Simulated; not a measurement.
# K2PtH4 in 5 trial structures

K2PtH4 was placed in 5 structures, taken from a database of computed structures, borrowed from other compounds or built from prototypes, and relaxed with PBEsol and then r2SCAN+rVV10, symmetry kept. Energies are static, from a final single point; gaps are the least over its mesh and special points. Computed values for non-magnetic cells; some structures come from databases, others from prototypes and may be hypothetical.

| start | ends in | volume (Å³/atom) | energy, r2SCAN+rVV10 (meV/atom) | gap, r2SCAN+rVV10 (eV) | shaken (PBEsol) |
| --- | --- | --- | --- | --- | --- |
| database cell I4/mmm (7 atoms) | I4/mmm | 17.66 | 0 | 2.99 | returns (7 atoms) |
| Mn2B4Mo type (No. 71) | Immm | 15.09 | 900 | metal | falls 572 meV |
| Tb2B4C type (No. 71) | Immm | 17.90 | 239 | 1.96 | falls 20 meV |
| Bi2Te4Pb type (No. 166) | R-3m | 12.10 | 658 | metal | falls 296 meV |
| Nd2Sn4Rh type (No. 38) | Amm2 | 15.96 | 341 | metal | falls 39 meV |

Energies count from the lowest cell; the last column tells what a randomly displaced small cell does when relaxed without symmetry, which tests only the distortions that fit it.

Of the symmetric cells the lowest is the one started from database cell I4/mmm (7 atoms), which ends in I4/mmm (No. 139), 239 meV an atom below the next (Tb2B4C type (No. 71)). Other structures, not tried here, could lie lower.

The cells shaken are PBEsol's, whose volumes can differ from those tabled by ten per cent. The falls are PBEsol's, in meV an atom on the shaken cell's own mesh; a cell that falls isn't a minimum, and its place in the table may change once it distorts.

The cells in order of energy (the first three):
- database cell I4/mmm (7 atoms): I4/mmm, 17.66 Å³ an atom. K is surrounded by 8 H at 2.80 Å; H is surrounded by 1 Pt at 1.65 Å and 4 K at 2.80 Å; Pt is surrounded by 4 H at 1.65 Å.
- Tb2B4C type (No. 71): Immm, 17.90 Å³ an atom. Around K lie 12 H at 2.57–3.53 Å; around H lie 1 H at 0.75 Å and 6 K at 3.19–3.46 Å; around H lie 1 Pt at 1.64 Å and 6 K at 2.57–3.53 Å; around Pt lie 2 H at 1.64 Å.
- Nd2Sn4Rh type (No. 38): Amm2, 15.96 Å³ an atom. Around K lie 4 H at 2.74 Å; around K lie 10 H at 2.59–2.93 Å; around H lie 1 Pt at 1.63 Å and 4 K at 2.59 Å; around H lie 6 K at 2.74–2.86 Å; around H lie 2 Pt at 1.77 Å and 2 K at 2.93 Å; around H lie 2 Pt at 1.79 Å and 2 K at 2.91 Å; around Pt lie 5 H at 1.63–1.79 Å.

The lowest symmetric cell:
```xyz
7
Lattice="-2.8412 2.8412 3.8283 2.8412 -2.8412 3.8283 2.8412 2.8412 -3.8283" Properties=species:S:1:pos:R:3 pbc="T T T"
K     2.8412    0.0000    1.9141
K     0.0000    2.8412    1.9141
H     1.6759   -1.6759    3.8283
H     1.1654    1.1654    0.0000
H    -1.6759    1.6759    3.8283
H     1.6759    1.6759    3.8283
Pt    0.0000    0.0000    0.0000
```

Spin-orbit coupling is left out, which matters wherever the heavy atoms make up the band edges.

Wall times with 7 atoms in the input: r2SCAN+rVV10 single point (5 runs), 11 to 29 s each; r2SCAN+rVV10 relaxation (5 runs), 16 s to 3.5 min each; PBEsol relaxation (10 runs), 5.7 s to 9.3 min each. They ran on 4 threads of various Arm Neoverse and Intel Xeon processors. Launch command: `dft run input.yaml --threads 4 --pin off --max-ram 4608MiB --backend cpu --events-out ev --progress --plain --runs-dir out`. Each time covers all that its run computed. The hosts were shared, and the program was a development build.
